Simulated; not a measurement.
KCd$_{3}$: what symmetry allows forces and stress to be

```xyz
4
Lattice="0.1564 3.8473 3.8473 3.8473 0.1564 3.8473 3.8473 3.8473 0.1564" Properties=species:S:1:pos:R:3 pbc="T T T"
K     0.0000    0.0000    0.0000
Cd    2.0119    2.0119    2.0119
Cd    5.8391    5.8391    5.8391
Cd    3.9255    3.9255    3.9255
```

All numbers below come from DFT PBE, scalar-relativistic, plane waves, PAW.

Plane waves to 420 eV, a k mesh through Γ of 9×9×9 on the computed 4-atom cell and Gaussian smearing (0.10 eV); no spin polarisation.

This distorted cell has space group R-3m, with 12 operations.

Problem. Without a calculation: in which directions can each atom feel a force?

Solution. A force must be left unchanged by every operation that keeps its atom in place, so it lies in the space that those operations leave fixed. Atoms that the group maps onto each other feel forces of one size.
```tsv
atom	site symmetry	operations at the site	equivalent to atom	allowed force (Cartesian)
K1	-3m	12	1	none
Cd2	3m	6	2	along (0.58, 0.58, 0.58)
Cd3	3m	6	2	along (0.58, 0.58, 0.58)
Cd4	-3m	12	4	none
```

That leaves 1 independent force component of 12. A relaxation in this cell that keeps the symmetry moves the atoms in these directions alone.

Problem. And the stress tensor?

Solution. It must be invariant under the point group, which leaves 2 independent components: xx = yy, xx = zz, yy = zz, yz = xz, yz = xy, xz = xy.

Problem. Do the computed values obey this?

Solution. Yes. Forces (eV/Å):
```
K1   0.000  0.000  0.000
Cd2 -0.157 -0.157 -0.157
Cd3  0.157  0.157  0.157
Cd4  0.000  0.000  0.000
```

Stress (GPa, compression positive, xx yy zz yz xz xy): 1.91 1.91 1.91 -1.10 -1.10 -1.10. The program imposes the same operations on density, forces and stress, so this confirms the analysis and is no independent test of the calculation.

The PBE single point behind this (4 atoms in its input) needed 20 s (wall time) on one thread (processor not recorded). Command: `dft run input.yaml --threads 1 --pin off --max-ram 1331MiB --backend cpu --events-out ev --progress --plain --runs-dir out`. The program was a development build.
